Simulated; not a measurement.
**KMnP: which order of the moments lies lowest**

Which pattern of moments lies lowest in KMnP with PBE? It is held at the cell as deposited in COD.

Computed with an electronic-structure code (DFT, PBE, plane waves, PAW, unless a step's input says otherwise).

### 1 The system as given

It takes space group P4/nmm (No. 129, tetragonal). The conventional cell has a = 4.275 Å, b = 4.275 Å, c = 7.668 Å, α = 90.00°, β = 90.00°, γ = 90.00°. K (site symmetry 4mm) has 5 P at 3.29 to 3.50 Å and 4 Mn at 3.47 Å and 4 K at 3.74 Å as nearest neighbours. Mn (site symmetry -4m2) has 4 P at 2.58 Å as nearest neighbours. P (site symmetry 4mm) has 4 Mn at 2.58 Å and 5 K at 3.29 to 3.50 Å as nearest neighbours.

Coordinates:

```cif
data_structure
_symmetry_space_group_name_H-M 'P4/nmm:1'
_symmetry_Int_Tables_number 129
_cell_length_a 4.2750
_cell_length_b 4.2750
_cell_length_c 7.6680
_cell_angle_alpha 90.000
_cell_angle_beta 90.000
_cell_angle_gamma 90.000
_cell_volume 140.14
loop_
_atom_site_label
_atom_site_type_symbol
_atom_site_symmetry_multiplicity
_atom_site_Wyckoff_symbol
_atom_site_fract_x
_atom_site_fract_y
_atom_site_fract_z
_atom_site_occupancy
K1 K 2 c 0.50000 0.00000 0.64400 1
Mn1 Mn 2 a 0.00000 0.00000 0.00000 1
P1 P 2 c 0.50000 0.00000 0.18800 1
```

### 2 Start: parallel

The input, input.yaml:

```yaml
crystal:
  lattice:
    - [4.275, 0.0, 0.0]
    - [0.0, 4.275, 0.0]
    - [0.0, 0.0, 7.668]
  atoms:
    - { symbol: K, position: [0.5, 0.0, 0.644] }
    - { symbol: K, position: [0.0, 0.5, 0.356] }
    - { symbol: Mn, position: [0.0, 0.0, 0.0], spin: 4.5 }
    - { symbol: Mn, position: [0.5, 0.5, 0.0], spin: 4.5 }
    - { symbol: P, position: [0.5, 0.0, 0.188] }
    - { symbol: P, position: [0.0, 0.5, 0.812] }
  symmetry: { tolerance: 0.0003 }
hamiltonian:
  xc: pbe
  pseudopotentials: { kind: paw }
basis:
  ecutwfc: 420
magnetization:
  spin_polarized: true
scf:
  occupations: { method: fermi_dirac, width: 0.05 }
kpoints:
  mp_grid: { grid: [8, 8, 5], shift: [0, 0, 0] }
output:
  forces: true
  stress: true
  eigenvalues: true
```

Run with:

```sh
dft run input.yaml --threads 2 --pin off --max-ram 5120MiB --backend cpu --events-out ev --progress --plain --runs-dir out
```

### 3 Start: signs +−

input.yaml: that of step 2 with these lines changed.

```diff
@@ -9,3 +9,3 @@
     - { symbol: Mn, position: [0.0, 0.0, 0.0], spin: 4.5 }
-    - { symbol: Mn, position: [0.5, 0.5, 0.0], spin: 4.5 }
+    - { symbol: Mn, position: [0.5, 0.5, 0.0], spin: -4.5 }
     - { symbol: P, position: [0.5, 0.0, 0.188] }
@@ -28 +28,5 @@
   eigenvalues: true
+  write_density: true
+  write_potential: true
+  elf: true
+  volumetric_format: npy
```

### 4 Start: no spin

input.yaml: that of step 3 with these lines changed.

```diff
@@ -8,4 +8,4 @@
     - { symbol: K, position: [0.0, 0.5, 0.356] }
-    - { symbol: Mn, position: [0.0, 0.0, 0.0], spin: 4.5 }
-    - { symbol: Mn, position: [0.5, 0.5, 0.0], spin: -4.5 }
+    - { symbol: Mn, position: [0.0, 0.0, 0.0] }
+    - { symbol: Mn, position: [0.5, 0.5, 0.0] }
     - { symbol: P, position: [0.5, 0.0, 0.188] }
@@ -19,3 +19,3 @@
 magnetization:
-  spin_polarized: true
+  spin_polarized: false
 scf:
@@ -28,5 +28 @@
   eigenvalues: true
-  write_density: true
-  write_potential: true
-  elf: true
-  volumetric_format: npy
```

What does the calculation give? Wanted: for each run, start; moments at the end; net moment; above the lowest; pressure.

The runs gave:

Signs and moments follow the atoms Mn3, Mn4; moments are those inside the atoms' spheres.

| start | moments at the end (μB) | net moment (μB/cell) | above the lowest (meV/atom) | gap on the mesh (eV) | pressure (GPa) |
| --- | --- | --- | --- | --- | --- |
| parallel | +3.78, +3.78 | 8.53 | 161.0 | 0.00 | -2.0 |
| signs +− | +3.76, -3.76 | 0.00 | 0.0 | 0.78 | -3.3 |
| no spin | none | 0.00 | 466.8 | 0.00 | -11.9 |

**Reading.** The lowest end, reached from «signs +−», has moments +3.76, -3.76 μB; the next state with moments, from «parallel», lies 161.0 meV/atom higher. Letting moments form gains 467 meV/atom against the run without spin. A gap opens in «signs +−» alone. The lowest state stands under -3.3 GPa at this fixed cell, so relaxing could change the energy differences. Forces reach 1.1 eV/Å, as the atoms aren't relaxed. Only collinear patterns that fit this cell were tried.

Cost: 3 timed runs behind this (inputs of 6 atoms) took 4.6 to 20 s of wall time each, on 2 threads of Intel Xeon 6975P-C (Granite Rapids). The hosts were shared, so the times are rough. The program was a development build.
